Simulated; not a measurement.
**Ni3Ge: further runs on the relaxed cell**

One table from this session's results is given with a row withheld; the runs are named, their logs left out.

Method: DFT PBE, scalar-relativistic, plane waves, PAW.

2 further runs of the same task are left out: 2 set aside as unsound or not needed.

### The structure to begin with

Symmetry: Pm-3m, No. 221, cubic system. The conventional cell has a = 3.578 Å, b = 3.578 Å, c = 3.578 Å, α = 90.00°, β = 90.00°, γ = 90.00°. Ni (site symmetry 4/mmm) is surrounded by 8 Ni at 2.53 Å and 4 Ge at 2.53 Å. Ge (site symmetry m-3m) has 12 Ni at 2.53 Å as nearest neighbours.

Coordinates:

```
Ni Ge
1.0
     3.57792    0.00000    0.00000
     0.00000    3.57792    0.00000
     0.00000    0.00000    3.57792
Ni Ge
3 1
Direct
  0.50000 0.00000 0.50000
  0.00000 0.50000 0.50000
  0.50000 0.50000 0.00000
  0.00000 0.00000 0.00000
```

It goes back to an entry of the Materials Project, which need not be the stable form.

It is the result of an earlier relaxation at this level (volume 11.45 Å³/atom; gap on the mesh: none (metal)).

Set-up of the first run:

Contents of input.yaml:

```yaml
crystal:
  lattice:
    - [3.5779172523, 0.0, 0.0]
    - [0.0, 3.5779172523, 0.0]
    - [0.0, 0.0, 3.5779172523]
  atoms:
    - { symbol: Ni, position: [0.5, 0.0, 0.5] }
    - { symbol: Ni, position: [0.0, 0.5, 0.5] }
    - { symbol: Ni, position: [0.5, 0.5, 0.0] }
    - { symbol: Ge, position: [0.0, 0.0, 0.0] }
basis:
  ecutwfc: 420
kpoints:
  mp_grid: { grid: [12, 12, 12] }
  band_path:
    path:
      - [[0.0, 0.0, 0.0], [0.0, 0.5, 0.0], [0.5, 0.5, 0.0], [0.0, 0.0, 0.0], [0.5, 0.5, 0.5], [0.0, 0.5, 0.0]]
      - [[0.5, 0.5, 0.5], [0.5, 0.5, 0.0]]
    npoints: 14
hamiltonian:
  xc: pbe
scf:
  occupations: { method: gaussian, width: 0.1 }
  n_extra_bands: 10
output:
  forces: true
  stress: true
  eigenvalues: true
  populations: true
  dos: { projected: true, de: 0.02, nscf_kmesh: { grid: [18, 18, 18] } }
  bader: true
  write_density: true
  write_potential: true
  elf: true
  volumetric_format: npy
```

Started as:

```bash
$ dft run input.yaml --threads 1 --pin off --max-ram 2560MiB --backend cpu --events-out ev --progress --plain --runs-dir out
```

Steps of the session up to this table: Bands, states and charges; The cell as listed, for comparison; The cell scaled to 0.97 of its volume; Point at V/V0 = 1.03; Volume × 0.94; Point at V/V0 = 1.06; Point at V/V0 = 0.91; The cell scaled to 1.10 of its volume; The cell scaled to 0.88 of its volume.

One table of the session follows, with a row left open; its other results are not shown here.

It belongs to the step «Fit of the equation of state». 

```
volume (Å³/atom)  energy above the lowest point (meV/atom)  pressure (GPa)
          10.077                                     125.6           33.21
          10.420                                      66.2           22.59
          10.764                                      27.6           13.70
          11.107                                       6.5            6.25
          11.451                                       0.0            0.00
          11.794                                       5.8           -5.23
          12.138                                         ?               ?
          12.596                                      56.5          -14.35
```

**Question.** Estimate the row for volume (Å³/atom) = 12.138.

Worked estimate for «energy above the lowest point (meV/atom)». A straight line through the neighbours (11.794, 5.8) and (12.596, 56.5) gives 5.8 + (56.5 − 5.8) × (12.138 − 11.794) / (12.596 − 11.794) = 27.5; a parabola fitted to 3 rows on both sides gives 21.2.

The run gave: energy above the lowest point (meV/atom): 21.9; pressure (GPa): -9.61. In «energy above the lowest point (meV/atom)» the line misses by +5.6 and the parabola by -0.7.

Caveats from the session: Spin polarisation is off in the runs that give these values; a magnetic solution could lie lower.

Wall times with 4 atoms in the input, where recorded: PBE single point (9 runs), 8.3 to 60 s each; PBE cell relaxation, 38 s. They ran on one thread (processor not recorded). The times give a sense of scale, and aren't a controlled comparison. The program was a development build.
